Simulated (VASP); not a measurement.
## HBr: equation of state with PBE

Crystal: HBr.

```
Br H
1.0
     0.00000    2.82000    3.03150
     2.77750    0.00000    3.03150
     2.77750    2.82000    0.00000
Br H
1 1
Cartesian
  2.7775 2.8200 3.0315
  0.0000 0.0000 0.0000
```

```yaml
Program: VASP 6.6.1
Task: equation of state
Functional: PBE
Potentials_or_basis: VASP PAW PBE potentials, release 64 (Br, H)
Cutoff: 520 eV
k_mesh: 8 × 8 × 8
Occupations: fermi-dirac, width 0.05 eV
Spin: no spin polarisation
```

The equilibrium volume is outside the volumes run.

Energy against volume, from the lowest point:
| volume (Å³/atom) | energy (meV/atom) |
| --- | --- |
| 22.320 | 0.00 |
| 22.795 | 21.06 |
| 23.269 | 42.06 |
| 23.744 | 62.96 |
| 24.219 | 83.71 |
| 24.694 | 104.29 |
| 25.169 | 124.67 |

All runs of the series together: 4.9 min on 1 thread of Intel(R) Xeon(R) Platinum 8488C (Sapphire Rapids), with other jobs on the host.
